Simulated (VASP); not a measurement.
# CsPbF3 (P1) in VASP: notebook, part 2 of 2

VASP 6.6.1. The steps go on from the part before.

### Step 4. Single point, PBE

This run uses another cell than the first one, of 23.92 Å³/atom, 1.064 times its volume.

INCAR

```
SYSTEM = CsPbF3
PREC = Accurate ; ENCUT = 520
EDIFF = 1E-6 ; ISMEAR = 1
SIGMA = 0.15 ; LREAL = .False.
LASPH = .True. ; NELM = 100
ALGO = Fast ; ISIF = 2
LWAVE = .False. ; LCHARG = .False.
GGA = PE ; NBANDS = 30
```

KPOINTS

```
regular mesh
0
Gamma
  3 3 3
  0 0 0
```

POSCAR

```
CsPbF3
1.0
    4.9272630000      0.0000000000      0.0000000000
    0.0000000000      4.9272630000      0.0000000000
    0.0000000000      0.0000000000      4.9272630000
Cs F Pb
1 3 1
Direct
    0.4915787933      0.4903450455      0.4918655651
    0.4923743669      0.0015919589      0.0011385631
   -0.0108153350      0.4849055145     -0.0380953889
    0.0495733635      0.0421258212      0.4858362543
    0.0039632551      0.0037791772      0.0063077615
```

Potentials or basis: VASP PAW PBE potentials, release 64 (Cs_sv, F, Pb_d).

Run with:

```
$ cat potpaw_PBE.64/Cs_sv/POTCAR potpaw_PBE.64/F/POTCAR potpaw_PBE.64/Pb_d/POTCAR > POTCAR
$ mpirun -np 1 vasp_std > vasp.out
```

OUTCAR:

```text
SYSTEM = CsPbF3
   PREC = Accurate
   ENCUT = 520
   EDIFF = 1E-6
   ISMEAR = 1
   LREAL = .False.
   LASPH = .True.
   NELM = 100
   ISIF = 2
   GGA = PE

 ion  position               nearest neighbor table
   1  0.492  0.490  0.492-
   2  0.492  0.002  0.001-   5 2.41   5 2.52
   3  0.989  0.485  0.962-   5 2.38   5 2.57
   4  0.050  0.042  0.486-   5 2.38   5 2.58
   5  0.004  0.004  0.006-   4 2.38   3 2.38   2 2.41   2 2.52   3 2.57   4 2.58

  LATTYP: Found a simple cubic cell.
 ALAT       =     4.9272630000

  Lattice vectors:

 A1 = (   4.9272630000,   0.0000000000,   0.0000000000)
 A2 = (   0.0000000000,   4.9272630000,   0.0000000000)
 A3 = (   0.0000000000,   0.0000000000,   4.9272630000)

Analysis of symmetry for initial positions (statically):
=====================================================================
 Subroutine PRICEL returns:
 Original cell was already a primitive cell.

 Routine SETGRP: Setting up the symmetry group for a
 simple cubic supercell.

[... 162 lines left out ...]
  energy without entropy =      -22.46706205  energy(sigma->0) =      -22.46529470

 E-fermi :   0.3056     XC(G=0):  -8.3219

 val. band max:        0.1965309051   @ k =   0.3333   0.3333   0.3333
 cond. band min:       4.8925151253   @ k =  -0.3333   0.3333   0.3333
 fundamental gap:      4.6959842202
 Fermi energy:         0.3055798624

 k-point     1 :       0.0000    0.0000    0.0000
  band No.  band energies     occupation
      1     -20.6834      2.00000
      2     -20.5247      2.00000
      3     -20.5172      2.00000
      4     -19.4194      2.00000
      5     -14.5313      2.00000
      6     -14.5261      2.00000
[... 451 lines left out ...]
     29       8.9284      0.00000
     30       9.3950      0.00000

------------------------ aborting loop because EDIFF is reached ----------------------------------------

  FORCE on cell =-STRESS in cart. coord.  units (eV):
  Direction    XX          YY          ZZ          XY          YZ          ZX
  --------------------------------------------------------------------------------------
  -------------------------------------------------------------------------------------
  Total       -0.3838270     -0.4080473     -0.5560671      0.0595255      0.1355867     -0.0322167
  in kB       -5.1407779     -5.4651722     -7.4476722      0.7972532      1.8159769     -0.4314935
  external PRESSURE =      -6.0178741 kB  Pullay stress =       0.0000000 kB

 VOLUME and BASIS-vectors are now :
 -----------------------------------------------------------------------------
  energy-cutoff  :      520.00
  volume of cell :      119.62
      direct lattice vectors                 reciprocal lattice vectors
     4.927263000  0.000000000  0.000000000     0.202952430  0.000000000  0.000000000
     0.000000000  4.927263000  0.000000000     0.000000000  0.202952430  0.000000000
     0.000000000  0.000000000  4.927263000     0.000000000  0.000000000  0.202952430

 POSITION                                       TOTAL-FORCE (eV/Angst)
 -----------------------------------------------------------------------------------
      2.42214      2.41606      2.42355         0.016654      0.010960      0.078365
      2.42606      0.00784      0.00561         0.044217      0.022522      0.033686
      4.87397      2.38926      4.73956         0.034733      0.075048      0.098716
      0.24426      0.20757      2.39384        -0.077567     -0.059751      0.116572
      0.01953      0.01862      0.03108        -0.018037     -0.048780     -0.327339
 -----------------------------------------------------------------------------------
    total drift:                                0.000655      0.000772      0.000043

  FREE ENERGIE OF THE ION-ELECTRON SYSTEM (eV)
  ---------------------------------------------------
  free  energy   TOTEN  =       -22.4644110286 eV

  energy  without entropy=      -22.4670620472  energy(sigma->0) =      -22.46529470
```

stdout:

```text
POSCAR found type information on POSCAR CsF Pb
 POSCAR found :  3 types and       5 ions
 scaLAPACK will be used
 LDA part: xc-table for (Slater+PW92), standard interpolation
 POSCAR, INCAR and KPOINTS ok, starting setup
 FFT: planning ... GRIDC
 FFT: planning ... GRID_SOFT
 FFT: planning ... GRID
 WAVECAR not read
 entering main loop
```

It took 41 s on 1 thread of Intel Xeon Platinum 8488C (Sapphire Rapids), shared host; peak memory 0.26 GiB.

Results:

```
Free energy            : -22.4644 eV
Pressure               : -0.6 GPa
Largest force          : 0.331 eV/Å
Band gap on the k mesh : 4.70 eV, indirect (least direct gap 4.71 eV)
```

Forces on the atoms (eV/Å):
```
Cs   0.017  0.011  0.078
F    0.044  0.023  0.034
F    0.035  0.075  0.099
F   -0.078 -0.060  0.117
Pb  -0.018 -0.049 -0.327
```

Caveat: the k mesh is coarse (spacing up to 0.43 Å⁻¹), so the values aren't converged; spin-orbit coupling is left out, which as a rule narrows the gap of such compounds by several tenths of an eV; an odd mesh through Γ misses points on the zone boundary, where band edges often lie.

### Step 5. Overview

| cell | gap on the mesh (eV) | pressure (GPa) | largest force (eV/Å) |
| --- | --- | --- | --- |
| P1, 22.49 Å³/atom | 4.70 | 1.9 | 0.25 |
| P1, 23.02 Å³/atom | 4.68 | 0.8 | 0.37 |
| P1, 23.92 Å³/atom | 4.70 | -0.6 | 0.33 |

Alike in all rows: task single point; level PBE; potentials or basis VASP PAW PBE potentials, release 64 (Cs_sv, F, Pb_d); no spin polarisation; k mesh 3 × 3 × 3; cutoff (eV) 520; smearing methfessel-paxton 0.15 eV; the mesh is coarse, so values aren't converged.

Caveats: all runs use coarse meshes; spin-orbit coupling is left out, which as a rule narrows the gap of such compounds by several tenths of an eV; an odd mesh through Γ misses points on the zone boundary, where band edges often lie.

Total energies depend on the potentials used, so only differences within one code and one set of settings carry meaning.
